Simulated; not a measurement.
# NbRu (Pm-3m): a series of runs

One crystal, NbRu, is run at these levels: LDA; tasks: single point, equation of state.

Everything below comes from runs of the program. Logs are shortened: lines on timing, memory, paths and dates and some standing lists are left out, and cuts for length are marked.

## (1) The crystal as given

It takes space group Pm-3m (No. 221, cubic). The conventional cell has a = 3.184 Å, b = 3.184 Å, c = 3.184 Å, α = 90.00°, β = 90.00°, γ = 90.00°. Around Ru (site symmetry m-3m) lie 8 Nb at 2.76 Å. Around Nb (site symmetry m-3m) lie 8 Ru at 2.76 Å.

## (2) Single point, LDA, 15.17 Å³/atom (volume scaled by 0.94)

The input, input.yaml:

```yaml
crystal:
  lattice:
    - [3.1190021702, 0.0, 0.0]
    - [0.0, 3.1190021702, 0.0]
    - [0.0, 0.0, 3.1190021702]
  atoms:
    - { symbol: Ru, position: [0.5, 0.5, 0.5] }
    - { symbol: Nb, position: [0.0, 0.0, 0.0] }
hamiltonian:
  xc: lda
  pseudopotentials: { kind: paw }
kpoints:
  mp_grid: { grid: [8, 8, 8] }
scf:
  occupations: { method: fermi_dirac, width: 0.05 }
output:
  forces: true
  stress: true
  eigenvalues: true
```

Potentials or basis: built-in PAW.

The run is started by

```
dft run input.yaml --threads 2 --pin off --max-ram 5632MiB --backend cpu --events-out ev --progress --plain --runs-dir out
```

The program printed:

```text
Warning: RAYON_NUM_THREADS=2 ignored (pool sized by the plan → 2); use --threads N
Engine: dft, aarch64-unknown-linux-gnu
Pseudopotentials: kind: paw
Pseudopotential: Ru, paw, valence charge 16, recommended cutoff 420 eV (normal), Ru.paw
Pseudopotential: Nb, paw, valence charge 13, recommended cutoff 420 eV (normal), Nb.paw
Functional definition: SPW92
  exchange = slater_x
  correlation = pw_c
Crystal: 2 atoms, lattice volume = 30.342 Å³
Basis set: ecut = 420 eV, 619 PW (Γ)
Bands: 19, of which v1, the nominal top of the filled ones, is band 15 counted from 1 (14 counted from 0)
Symmetry: 48 space group operations
Space group: Pm-3m (ITA 221), of the structure as read, at distance tolerance 3.1e-5 Å
k-points: 35 of 512
Non-local potential: Ru, projectors of the file, l = 0: 3, l = 1: 2, l = 2: 2, l = 3: 1
Non-local potential: Nb, projectors of the file, l = 0: 3, l = 1: 2, l = 2: 2, l = 3: 1
PAW form: soft (Blöchl's): semilocal exchange-correlation on the pseudo side does not see the compensation charge
PAW frozen core: Ru, regenerated for the run's functional, and the local potential with it (the file was generated under x = pbe(κ = 0.804, μ = 0.2195149727645171), c = pbe(β = 0.06672455060314922))
PAW frozen core: Nb, regenerated for the run's functional, and the local potential with it (the file was generated under x = pbe(κ = 0.804, μ = 0.2195149727645171), c = pbe(β = 0.06672455060314922))
PAW one-centre angular grid: Ru, 590 points (default); XC on 64 Gauss nodes
PAW one-centre angular grid: Nb, 590 points (default); XC on 64 Gauss nodes
Initial density: superposition of atomic densities (neutral atoms: chi_scale 0, normalization atom), corrected by the library's trained network
Initial wavefunctions: pseudopotential atomic-orbital guess
Functional: x = slater, c = lda
SCF iter   1: F=—  HF=-10201.164375 eV  |F-HF|=—  |Δ(HF+E_count)|=         —  Δρ=8.39e-3  dr2=1.77e-2  ethr=1.77e-3  ⟨swp⟩=5.1  Hψ=2842  notcnv=0
preconditioner: auto → none  [metal: Δε(μ)=0.022 eV  Ē_g=5.311 eV  σ=0.050 eV  W_gap=0.11  n_scr=6 (ndim 8)  ℏωp=24.3 eV  f_vac=0.000  D(μ)=3.59/eV (n_scr^D=56)  sad-step TF]
SCF iter   2: F=—  HF=-10201.163782 eV  |F-HF|=—  |Δ(HF+E_count)|=   5.93e-4  Δρ=4.82e-3  dr2=6.58e-3  ethr=6.09e-5  ⟨swp⟩=1.8  Hψ=1016  notcnv=0
SCF iter   3: F=—  HF=-10201.163166 eV  |F-HF|=—  |Δ(HF+E_count)|=   6.16e-4  Δρ=6.22e-4  dr2=1.19e-4  ethr=2.27e-5  ⟨swp⟩=1.0  Hψ=666  notcnv=0
SCF iter   4: F=—  HF=-10201.163147 eV  |F-HF|=—  |Δ(HF+E_count)|=   1.85e-5  Δρ=1.68e-4  dr2=4.12e-6  ethr=4.09e-7  ⟨swp⟩=2.3  Hψ=1111  notcnv=0
SCF iter   5: F=—  HF=-10201.163146 eV  |F-HF|=—  |Δ(HF+E_count)|=   8.34e-7  Δρ=1.75e-5  dr2=7.80e-8  ethr=1.42e-8  ⟨swp⟩=2.6  Hψ=1189  notcnv=0
SCF iter   6: F=-10201.163146 eV  HF=-10201.163146 eV  |F-HF|=1.11e-9  |Δ(HF+E_count)|=   1.13e-8  Δρ=2.38e-6  dr2=1.49e-9  ethr=2.69e-10  ⟨swp⟩=2.3  Hψ=2312  notcnv=0
SCF 1 converged in 6 iterations: F = -10201.163146 eV  dr2 = 1.49e-9
SCF converged after 6 iterations
Free energy (F): -10201.163146 eV
Harris-Foulkes:  -10201.163146 eV  (|F-HF|=1.11e-9)
Internal energy: -10201.134084 eV  (E = F + TS)
E sigma→0 (E₀):  -10201.148615 eV
Entropy (-TS):   -0.029062 eV (-14.531 meV/atom)
Fermi energy:    21.760681 eV
--- Per-component energies (eV) ---
  E_band       = -118.283858
  E_kinetic    = 913.741412
  E_local      = -2010.528262  (includes V_loc(G=0)·N_el)
  E_nonlocal   = 472.665113
  E_hartree    = 647.906359
  E_xc         = -365.433743
  E_vxc        = -453.435024  (∫ρ·V_xc dr)
  E_paw        = -6306.840471  (= ΣΔE_a)
  E_vpaw       = -336.540276  (= ΣTr[D̂ρ^β])
  E_aug_tail   = -0.000222  (compensation charges beyond the density's cutoff)
  E_ewald      = -3553.641650
  E_core_change = 0.997379  (= ΣΔE_core)
  E_smearing   = -0.029062  (= −TS)
  E_closure    = 0.000000  (closes the sum)
  Σ components = -10201.163146   (vs F -10201.163146, Δ=0.00e0)
--- Forces (eV/Å), atoms counted from 1 ---
  atom   1  Ru     0.00000000    -0.00000000    -0.00000000
  atom   2  Nb    -0.00000000    -0.00000000    -0.00000000
  max |Σ_I F_I| component: 2.41e-29 eV/Å
--- Stress (GPa, compression-positive) ---
        0.247421      -0.000000       0.000000
       -0.000000       0.247421       0.000000
        0.000000       0.000000       0.247421
  P = ⅓ Tr σ = 0.2474 GPa (2.474 kbar)
--- Band table (eV; the first three rows and the last of 35) ---
  k-point 0: bands = ["-51.2719", "-33.6073", "-21.3090", "-21.3090", "-21.3090", "-9.5289", "-9.5289", "-9.5289", "13.9418", "15.6125", "15.6125", "19.3032", "19.3032", "19.3032", "22.6246", "22.6246", "25.4366", "25.4366", "25.4366"]
  k-point 1: bands = ["-51.2704", "-33.6029", "-21.3246", "-21.3062", "-21.3062", "-9.6031", "-9.5284", "-9.5284", "14.2929", "15.7872", "15.9048", "19.2815", "19.2815", "19.4222", "22.2201", "22.7728", "24.5555", "24.5555", "25.1907"]
  k-point 2: bands = ["-51.2670", "-33.5922", "-21.3619", "-21.2992", "-21.2992", "-9.7789", "-9.5273", "-9.5273", "15.2476", "16.2970", "16.6422", "19.2689", "19.2689", "19.7495", "21.1991", "23.0876", "23.0876", "23.1078", "24.5707"]
  k-point 34: bands = ["-51.2442", "-33.4915", "-21.4074", "-21.4074", "-21.4074", "-9.9246", "-9.9246", "-9.9246", "18.1622", "18.1622", "18.1622", "18.6937", "18.6937", "18.6937", "21.5794", "21.5794", "25.3622", "25.3622", "29.0574"]
```

Run time: 1.2 s. Hardware: 2 threads of Arm Neoverse N1, shared host; peak memory 0.29 GiB.

Results:

```yaml
Free_energy: -10201.1631 eV
Pressure: 0.2 GPa
Band_gap_on_the_k_mesh: none (metal or under the smearing width)
```

Caveat: the PAW data sets come from PBE, with cores solved anew for the run's functional, which leaves a small shift of forces and pressure.

## (3) Single point, LDA, 15.49 Å³/atom (volume scaled by 0.96)

Changes to input.yaml since step 2:

```diff
@@ -2,5 +2,5 @@
   lattice:
-    - [3.1190021702, 0.0, 0.0]
-    - [0.0, 3.1190021702, 0.0]
-    - [0.0, 0.0, 3.1190021702]
+    - [3.1409676979, 0.0, 0.0]
+    - [0.0, 3.1409676979, 0.0]
+    - [0.0, 0.0, 3.1409676979]
   atoms:
```

Potentials or basis: built-in PAW.

The run is started by

```
dft run input.yaml --threads 2 --pin off --max-ram 5632MiB --backend cpu --events-out ev --progress --plain --runs-dir out
```

Wall time 1.2 s (2 threads of Arm Neoverse N1, shared host); peak memory 0.29 GiB.

It converged, with:

| Item | Value |
| --- | --- |
| Free energy | -10201.1531 eV |
| Pressure | -5.1 GPa |
| Band gap on the k mesh | none (metal or under the smearing width) |

Caveat: the PAW data sets come from PBE, with cores solved anew for the run's functional, which leaves a small shift of forces and pressure.

## (4) Single point, LDA, 15.82 Å³/atom (volume scaled by 0.98)

Changes to input.yaml since step 3:

```diff
@@ -2,5 +2,5 @@
   lattice:
-    - [3.1409676979, 0.0, 0.0]
-    - [0.0, 3.1409676979, 0.0]
-    - [0.0, 0.0, 3.1409676979]
+    - [3.1626302286, 0.0, 0.0]
+    - [0.0, 3.1626302286, 0.0]
+    - [0.0, 0.0, 3.1626302286]
   atoms:
@@ -19 +19,5 @@
   eigenvalues: true
+  write_density: true
+  write_potential: true
+  elf: true
+  volumetric_format: npy
```

The run is started by

```
dft run input.yaml --threads 2 --pin off --max-ram 5632MiB --backend cpu --events-out ev --progress --plain --runs-dir out
```

Wall time 1.6 s (2 threads of Arm Neoverse N1, shared host); peak memory 0.29 GiB.

Results (log left out):

- Free energy: -10201.1228 eV
- Pressure: -9.9 GPa
- Band gap on the k mesh: none (metal or under the smearing width)

Caveat: the PAW data sets come from PBE, with cores solved anew for the run's functional, which leaves a small shift of forces and pressure.

## (5) Single point, LDA, 16.14 Å³/atom

The input, input.yaml:

```yaml
crystal:
  lattice:
    - [3.184, 0.0, 0.0]
    - [0.0, 3.184, 0.0]
    - [0.0, 0.0, 3.184]
  atoms:
    - { symbol: Ru, position: [0.5, 0.5, 0.5] }
    - { symbol: Nb, position: [0.0, 0.0, 0.0] }
hamiltonian:
  xc: lda
  pseudopotentials: { kind: paw }
kpoints:
  mp_grid: { grid: [8, 8, 8] }
scf:
  occupations: { method: fermi_dirac, width: 0.05 }
output:
  forces: true
  stress: true
  eigenvalues: true
```

The run is started by

```
dft run input.yaml --threads 2 --pin off --max-ram 5632MiB --backend cpu --events-out ev --progress --plain --runs-dir out
```

It took 1.2 s on 2 threads of Arm Neoverse N1, shared host; peak memory 0.29 GiB.

The run converged. Its results:

```
Free energy            : -10201.0741 eV
Pressure               : -14.2 GPa
Band gap on the k mesh : none (metal or under the smearing width)
```

Caveat: the PAW data sets come from PBE, with cores solved anew for the run's functional, which leaves a small shift of forces and pressure.

## (6) Single point, LDA, 16.46 Å³/atom (volume scaled by 1.02)

Changes to input.yaml since step 5:

```diff
@@ -2,5 +2,5 @@
   lattice:
-    - [3.184, 0.0, 0.0]
-    - [0.0, 3.184, 0.0]
-    - [0.0, 0.0, 3.184]
+    - [3.2050867072, 0.0, 0.0]
+    - [0.0, 3.2050867072, 0.0]
+    - [0.0, 0.0, 3.2050867072]
   atoms:
@@ -19 +19,5 @@
   eigenvalues: true
+  write_density: true
+  write_potential: true
+  elf: true
+  volumetric_format: npy
```

Potentials or basis: built-in PAW.

The run is started by

```
dft run input.yaml --threads 2 --pin off --max-ram 5632MiB --backend cpu --events-out ev --progress --plain --runs-dir out
```

Run time: 1.6 s. Hardware: 2 threads of Arm Neoverse N1, shared host; peak memory 0.3 GiB.

The run converged. Its results:

| Item | Value |
| --- | --- |
| Free energy | -10201.0092 eV |
| Pressure | -18.0 GPa |
| Band gap on the k mesh | none (metal or under the smearing width) |

Caveat: the PAW data sets come from PBE, with cores solved anew for the run's functional, which leaves a small shift of forces and pressure.

## (7) Single point, LDA, 16.79 Å³/atom (volume scaled by 1.04)

The input, input.yaml:

```yaml
crystal:
  lattice:
    - [3.2258995418, 0.0, 0.0]
    - [0.0, 3.2258995418, 0.0]
    - [0.0, 0.0, 3.2258995418]
  atoms:
    - { symbol: Ru, position: [0.5, 0.5, 0.5] }
    - { symbol: Nb, position: [0.0, 0.0, 0.0] }
hamiltonian:
  xc: lda
  pseudopotentials: { kind: paw }
kpoints:
  mp_grid: { grid: [8, 8, 8] }
scf:
  occupations: { method: fermi_dirac, width: 0.05 }
output:
  forces: true
  stress: true
  eigenvalues: true
```

The run is started by

```
dft run input.yaml --threads 2 --pin off --max-ram 5632MiB --backend cpu --events-out ev --progress --plain --runs-dir out
```

Wall time 1.2 s (2 threads of Arm Neoverse N1, shared host); peak memory 0.29 GiB.

The run converged. Its results:

* Free energy: -10200.9298 eV
* Pressure: -21.4 GPa
* Band gap on the k mesh: none (metal or under the smearing width)

Caveat: the PAW data sets come from PBE, with cores solved anew for the run's functional, which leaves a small shift of forces and pressure.

## (8) Single point, LDA, 17.11 Å³/atom (volume scaled by 1.06)

Changes to input.yaml since step 7:

```diff
@@ -2,5 +2,5 @@
   lattice:
-    - [3.2258995418, 0.0, 0.0]
-    - [0.0, 3.2258995418, 0.0]
-    - [0.0, 0.0, 3.2258995418]
+    - [3.2464472266, 0.0, 0.0]
+    - [0.0, 3.2464472266, 0.0]
+    - [0.0, 0.0, 3.2464472266]
   atoms:
```

The run is started by

```
dft run input.yaml --threads 2 --pin off --max-ram 5632MiB --backend cpu --events-out ev --progress --plain --runs-dir out
```

It took 1.2 s on 2 threads of Arm Neoverse N1, shared host; peak memory 0.29 GiB.

Results (log left out):

| Property | Result |
| --- | --- |
| Free energy | -10200.8373 eV |
| Pressure | -24.4 GPa |
| Band gap on the k mesh | none (metal or under the smearing width) |

Caveat: the PAW data sets come from PBE, with cores solved anew for the run's functional, which leaves a small shift of forces and pressure.

## (9) Equation of state, LDA

Potentials or basis: built-in PAW.

This step only gathers the single runs of the series.

Results:

```
Equilibrium volume : 15.19 Å³/atom (rough: see the caveat)
Bulk modulus       : 265 GPa (rough)
```

Energy against volume, from the lowest point:
```
volume (Å³/atom)  energy (meV/atom)
          15.171               0.00
          15.494               5.00
          15.817              20.20
          16.139              44.51
          16.462              76.97
          16.785             116.70
          17.108             162.90
```

Caveat: the minimum lies near or beyond the end of the volumes run.
